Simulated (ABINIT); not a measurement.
# BaSO4 (F-43m) in ABINIT: equation of state

How stiff is BaSO4 in PBE, and what volume does it want? The cell is scaled to several volumes.

Program: ABINIT 10.8.3 (patched build). These are calculated values, not measurements. Logs are shortened: lines on timing, memory, paths and dates and some standing lists are left out, and cuts for length are marked. The log counts tension as positive stress, the text compression.

**1. The structure**

Symmetry: F-43m, No. 216, cubic system. Conventional cell: a = 7.398 Å, b = 7.398 Å, c = 7.398 Å, α = 90.00°, β = 90.00°, γ = 90.00°. Around Ba (site symmetry -43m) lie 12 O at 3.09 Å. Around S (site symmetry -43m) lie 4 O at 1.49 Å. O (site symmetry 3m) has 1 S at 1.49 Å as nearest neighbours.

The cell comes from a database or a generator and needn't be the stable form of this composition.

**2. Equation of state, PBE**

The input, run.abi:

```
# Datasets: one volume each
ndtset 7
getwfk -1
scalecart1 3*0.9795861087
scalecart2 3*0.9864848297
scalecart3 3*0.9932883884
scalecart4 3*1.0000000000
scalecart5 3*1.0066227096
scalecart6 3*1.0131594038
scalecart7 3*1.0196128224

# Pseudopotentials
pp_dirpath "./"
pseudos "Ba.GGA_PBE-JTH.xml, S.GGA_PBE-JTH.xml, O.GGA_PBE-JTH.xml"

# Structure
acell 3*1.0
rprim
     0.0000000000     6.9896811952     6.9896811952
     6.9896811952     0.0000000000     6.9896811952
     6.9896811952     6.9896811952     0.0000000000
ntypat 3
znucl 56 16 8
natom 6
typat 1 2 3 3 3 3
xred
     0.5000000000     0.5000000000     0.5000000000
     0.0000000000     0.0000000000     0.0000000000
     0.8836120000     0.8836120000     0.8836120000
     0.3491640000     0.8836120000     0.8836120000
     0.8836120000     0.8836120000     0.3491640000
     0.8836120000     0.3491640000     0.8836120000

# Plane-wave basis
ecut 23.0
pawecutdg 45.0
pawovlp 30

# k points
kptopt 1
ngkpt 6 6 6
nshiftk 1
shiftk 0.0 0.0 0.0

# Exchange and correlation
ixc 11

# Bands and occupations
nband 24
occopt 3
tsmear 0.00183747

# SCF cycle
nstep 100
tolvrs 1.0e-9

# Output
iomode 3
prtwf 1
prtden 0
prteig 0
prtebands 0
enunit 1
```

Potentials or basis: JTH PAW PBE v2.0.

The run is started by

```
$ abinit run.abi > log 2>&1
```

run.abo:

```text
.Version 10.8.3 of ABINIT
 DATASET    1 : space group F-4 3 m (#216); Bravais cF (face-center cubic)
================================================================================
 Values of the parameters that define the memory need for DATASET  1.
     intxc =       0    ionmov =       0      iscf =      17    lmnmax =      18
     lnmax =       6     mgfft =      45  mpssoang =       3    mqgrid =    3001
     natom =       6  nloc_mem =       2    nspden =       1   nspinor =       1
    nsppol =       1      nsym =      24    n1xccc =       1    ntypat =       3
    occopt =       3   xclevel =       2
       mpw =        3402          nfft =       91125          nkpt =          16
 PAW method is used; the additional fine FFT grid is defined by:
   mgfftf=        60    nfftf =    216000
================================================================================
================================================================================
[... 71 lines left out ...]
 DATASET    7 : space group F-4 3 m (#216); Bravais cF (face-center cubic)
================================================================================
 Values of the parameters that define the memory need for DATASET  7.
     intxc =       0    ionmov =       0      iscf =      17    lmnmax =      18
     lnmax =       6     mgfft =      45  mpssoang =       3    mqgrid =    3001
     natom =       6  nloc_mem =       2    nspden =       1   nspinor =       1
    nsppol =       1      nsym =      24    n1xccc =       1    ntypat =       3
    occopt =       3   xclevel =       2
       mpw =        3825          nfft =       91125          nkpt =          16
 PAW method is used; the additional fine FFT grid is defined by:
   mgfftf=        64    nfftf =    262144
================================================================================
================================================================================

--------------------------------------------------------------------------------
------------- Echo of variables that govern the present computation ------------
--------------------------------------------------------------------------------
 -outvars: echo values of preprocessed input variables --------
            acell      1.0000000000E+00  1.0000000000E+00  1.0000000000E+00 Bohr
              amu      1.37327000E+02  3.20660000E+01  1.59994000E+01
             ecut      2.30000000E+01 Hartree
           enunit           1
           getwfk          -1
              ixc          11
           jdtset        1    2    3    4    5    6    7
         kptrlatt        6    0    0      0    6    0      0    0    6
          kptrlen1     5.80986758E+01
          kptrlen2     5.85078349E+01
          kptrlen3     5.89113499E+01
          kptrlen4     5.93094117E+01
          kptrlen5     5.97022007E+01
          kptrlen6     6.00898882E+01
          kptrlen7     6.04726366E+01
            natom           6
            nband          24
           ndtset           7
            ngfft          45      45      45
          ngfftdg1         60      60      60
          ngfftdg2         60      60      60
          ngfftdg3         60      60      60
          ngfftdg4         60      60      60
          ngfftdg5         64      64      64
          ngfftdg6         64      64      64
          ngfftdg7         64      64      64
             nkpt          16
            nstep         100
             nsym          24
           ntypat           3
           occopt           3
        pawecutdg      4.50000000E+01 Hartree
          pawovlp      3.0000000000E+01
         pawxcdev           0
           prtden           0
        prtebands           0
           prteig           0
            rprim1     0.0000000000E+00  6.8469946031E+00  6.8469946031E+00
                       6.8469946031E+00  0.0000000000E+00  6.8469946031E+00
                       6.8469946031E+00  6.8469946031E+00  0.0000000000E+00
            rprim2     0.0000000000E+00  6.8952144635E+00  6.8952144635E+00
                       6.8952144635E+00  0.0000000000E+00  6.8952144635E+00
                       6.8952144635E+00  6.8952144635E+00  0.0000000000E+00
            rprim3     0.0000000000E+00  6.9427691698E+00  6.9427691698E+00
                       6.9427691698E+00  0.0000000000E+00  6.9427691698E+00
                       6.9427691698E+00  6.9427691698E+00  0.0000000000E+00
            rprim4     0.0000000000E+00  6.9896811952E+00  6.9896811952E+00
                       6.9896811952E+00  0.0000000000E+00  6.9896811952E+00
                       6.9896811952E+00  6.9896811952E+00  0.0000000000E+00
            rprim5     0.0000000000E+00  7.0359718240E+00  7.0359718240E+00
[... 21 lines left out ...]
                       6.4482298879E+00  6.4482298879E+00  6.4482298879E+00
                       6.4482298879E+00  4.4981411798E+00  4.4981411798E+00
                       4.4981411798E+00  4.4981411798E+00  6.4482298879E+00
                       4.4981411798E+00  6.4482298879E+00  4.4981411798E+00
           xangst3     3.6739552227E+00  3.6739552227E+00  3.6739552227E+00
                       0.0000000000E+00  0.0000000000E+00  0.0000000000E+00
                       6.4927018445E+00  6.4927018445E+00  6.4927018445E+00
                       6.4927018445E+00  4.5291638237E+00  4.5291638237E+00
                       4.5291638237E+00  4.5291638237E+00  6.4927018445E+00
[... 52 lines left out ...]
                       1.2434138271E+01  8.6737772012E+00  8.6737772012E+00
                       8.6737772012E+00  8.6737772012E+00  1.2434138271E+01
                       8.6737772012E+00  1.2434138271E+01  8.6737772012E+00
            xcart6     7.0816612325E+00  7.0816612325E+00  7.0816612325E+00
                       0.0000000000E+00  0.0000000000E+00  0.0000000000E+00
                       1.2514881690E+01  1.2514881690E+01  1.2514881690E+01
                       1.2514881690E+01  8.7301020075E+00  8.7301020075E+00
                       8.7301020075E+00  8.7301020075E+00  1.2514881690E+01
                       8.7301020075E+00  1.2514881690E+01  8.7301020075E+00
            xcart7     7.1267685711E+00  7.1267685711E+00  7.1267685711E+00
                       0.0000000000E+00  0.0000000000E+00  0.0000000000E+00
                       1.2594596461E+01  1.2594596461E+01  1.2594596461E+01
                       1.2594596461E+01  8.7857092520E+00  8.7857092520E+00
                       8.7857092520E+00  8.7857092520E+00  1.2594596461E+01
                       8.7857092520E+00  1.2594596461E+01  8.7857092520E+00
             xred      5.0000000000E-01  5.0000000000E-01  5.0000000000E-01
                       0.0000000000E+00  0.0000000000E+00  0.0000000000E+00
                       8.8361200000E-01  8.8361200000E-01  8.8361200000E-01
                       3.4916400000E-01  8.8361200000E-01  8.8361200000E-01
                       8.8361200000E-01  8.8361200000E-01  3.4916400000E-01
                       8.8361200000E-01  3.4916400000E-01  8.8361200000E-01
            znucl       56.00000   16.00000    8.00000

================================================================================

 chkinp: Checking input parameters for consistency, jdtset=   1.

 chkinp: Checking input parameters for consistency, jdtset=   2.
[... 40 lines left out ...]
 getcut: wavevector=  0.0000  0.0000  0.0000  ngfft=  60  60  60
         ecut(hartree)=     45.000   => boxcut(ratio)=   2.05194

--- Pseudopotential description ------------------------------------------------
- pspini: atom type   1  psp file is ./Ba.GGA_PBE-JTH.xml
 Pseudopotential format is: paw10
 basis_size (lnmax)=  6 (lmn_size= 18), orbitals=   0   0   1   1   2   2
 Spheres core radius: rc_sph= 2.31518568
 Shapefunction is SIN type: shapef(r)=[sin(pi*r/rshp)/(pi*r/rshp)]**2
 Radius for shape functions =  1.90897922
 Compensation charge density is not taken into account in XC energy/potential

- pspini: atom type   2  psp file is ./S.GGA_PBE-JTH.xml
 Pseudopotential format is: paw10
 basis_size (lnmax)=  4 (lmn_size=  8), orbitals=   0   0   1   1
 Spheres core radius: rc_sph= 1.90380259
 Shapefunction is SIN type: shapef(r)=[sin(pi*r/rshp)/(pi*r/rshp)]**2
 Radius for shape functions =  1.40128485
 Compensation charge density is not taken into account in XC energy/potential

- pspini: atom type   3  psp file is ./O.GGA_PBE-JTH.xml
 Pseudopotential format is: paw10
 basis_size (lnmax)=  4 (lmn_size=  8), orbitals=   0   0   1   1
 Spheres core radius: rc_sph= 1.41465230
 Shapefunction is SIN type: shapef(r)=[sin(pi*r/rshp)/(pi*r/rshp)]**2
 Radius for shape functions =  1.20231231
 Compensation charge density is not taken into account in XC energy/potential

   3.33155266E+03                                ecore*ucvol(ha*bohr**3)
--------------------------------------------------------------------------------

[... 1465 lines left out ...]
-Cartesian components of stress tensor (GPa)         [Pressure= -4.9191E+00 GPa]
- sigma(1 1)=  4.91913768E+00  sigma(3 2)=  0.00000000E+00
- sigma(2 2)=  4.91913768E+00  sigma(3 1)=  0.00000000E+00
- sigma(3 3)=  4.91913768E+00  sigma(2 1)=  0.00000000E+00

== END DATASET(S) ==============================================================
================================================================================

 -outvars: echo values of variables after computation  --------
            acell      1.0000000000E+00  1.0000000000E+00  1.0000000000E+00 Bohr
           etotal1    -1.0089623162E+02
           etotal2    -1.0089928808E+02
           etotal3    -1.0090113901E+02
           etotal4    -1.0090190815E+02
           etotal5    -1.0090171447E+02
           etotal6    -1.0090066406E+02
           etotal7    -1.0089883493E+02
            fcart1    -5.7824115866E-19 -0.0000000000E+00 -0.0000000000E+00
                      -5.7824115867E-19 -9.8314858535E-30  2.9494457560E-29
                      -1.9210241327E-02 -1.9210241327E-02 -1.9210241327E-02
                      -1.9210241327E-02  1.9210241327E-02  1.9210241327E-02
                       1.9210241327E-02  1.9210241327E-02 -1.9210241327E-02
                       1.9210241327E-02 -1.9210241327E-02  1.9210241327E-02
            fcart2     2.8912057929E-19 -5.7824115870E-19  5.7824115878E-19
                       2.8912057933E-19 -5.7824115866E-19  5.7824115866E-19
                      -1.3031812422E-02 -1.3031812422E-02 -1.3031812422E-02
                      -1.3031812422E-02  1.3031812422E-02  1.3031812422E-02
[... 94 lines left out ...]
                       6.5798626056E+00  4.5899652242E+00  4.5899652242E+00
                       4.5899652242E+00  4.5899652242E+00  6.5798626056E+00
                       4.5899652242E+00  6.5798626056E+00  4.5899652242E+00
           xangst6     3.7474537370E+00  3.7474537370E+00  3.7474537370E+00
                       0.0000000000E+00  0.0000000000E+00  0.0000000000E+00
                       6.6225901830E+00  6.6225901830E+00  6.6225901830E+00
                       6.6225901830E+00  4.6197710281E+00  4.6197710281E+00
                       4.6197710281E+00  4.6197710281E+00  6.6225901830E+00
                       4.6197710281E+00  6.6225901830E+00  4.6197710281E+00
           xangst7     3.7713235127E+00  3.7713235127E+00  3.7713235127E+00
                       0.0000000000E+00  0.0000000000E+00  0.0000000000E+00
                       6.6647734233E+00  6.6647734233E+00  6.6647734233E+00
                       6.6647734233E+00  4.6491971146E+00  4.6491971146E+00
                       4.6491971146E+00  4.6491971146E+00  6.6647734233E+00
                       4.6491971146E+00  6.6647734233E+00  4.6491971146E+00
             xred      5.0000000000E-01  5.0000000000E-01  5.0000000000E-01
                       0.0000000000E+00  0.0000000000E+00  0.0000000000E+00
                       8.8361200000E-01  8.8361200000E-01  8.8361200000E-01
                       3.4916400000E-01  8.8361200000E-01  8.8361200000E-01
                       8.8361200000E-01  8.8361200000E-01  3.4916400000E-01
                       8.8361200000E-01  3.4916400000E-01  8.8361200000E-01
 Calculation completed.
```

Wall time 7.1 min (1 thread of Arm Neoverse V1, shared host); peak memory 0.24 GiB.

What came out:

```yaml
Equilibrium_volume: "16.96 Å³/atom (rough: see the caveat)"
Bulk_modulus_at_fixed_shape_and_positions: 101 GPa (rough)
```

Energy against volume, from the lowest point:
| volume (Å³/atom) | energy (meV/atom) |
| --- | --- |
| 15.856 | 25.74 |
| 16.193 | 11.88 |
| 16.530 | 3.49 |
| 16.868 | 0.00 |
| 17.205 | 0.88 |
| 17.542 | 5.64 |
| 17.880 | 13.94 |

Caveat: the atomic spheres overlap; pressures at fixed basis lie under the slope of the energies; this set's barium file shifts pressures by 1.5 GPa and gaps by 0.1 eV against other sets; the cell was scaled at fixed shape and fractional positions, which overstates the stiffness of a crystal with free parameters, most of all of layers and chains; the fit is rough or its minimum lies at the end of the range.
